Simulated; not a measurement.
Independent-particle absorption of SrC$_{2}$ (I4/mmm, a = 4.101 Å, b = 4.101 Å, c = 6.806 Å, α = 90.00°, β = 90.00°, γ = 90.00°), no local fields or excitons, 0.1 eV broadening. Level of theory: DFT r2SCAN, scalar-relativistic, plane waves, PAW.

Plane waves to 500 eV, a k mesh through Γ of 10×10×10 on the computed 3-atom cell and Gaussian smearing (0.02 eV); no spin polarisation. The spectrum is summed on a 15×15×15 mesh.

```
Sr C
1.0
    -2.05046    2.05046    3.40278
     2.05046   -2.05046    3.40278
     2.05046    2.05046   -3.40278
Sr C
1 2
Direct
  0.00000 0.00000 0.00000
  0.40796 0.40796 0.00000
  0.59204 0.59204 0.00000
```

(photon energy (eV), ε2,zz): (0.0, 0.00), (0.4, 0.00), (0.8, 0.00), (1.2, 0.00), (1.6, 0.00), (2.0, 0.00), (2.4, 0.00), (2.8, 0.06), (3.2, 1.27), (3.6, 2.79), (4.0, 3.34), (4.4, 3.78), (4.8, 4.77), (5.2, 3.87), (5.6, 3.39), (6.0, 3.25), (6.4, 3.49), (6.8, 3.57), (7.2, 4.00), (7.6, 3.97), (8.0, 3.30), (8.4, 2.05), (8.8, 1.12), (9.2, 0.65), (9.6, 4.41), (10.0, 7.70), (10.4, 5.29), (10.8, 4.10), (11.2, 2.78), (11.6, 2.59), (12.0, 2.05), (12.4, 1.07), (12.8, 0.35), (13.2, 0.95), (13.6, 0.92), (14.0, 0.75)

The strongest peak lies near 9.8 eV. ε∞ (xx, yy, zz) = 3.3, 3.3, 4.5.

Cost: 1 run of about 2.6 core-minutes, on Intel Xeon Platinum 8488C (Sapphire Rapids) (shared hosts).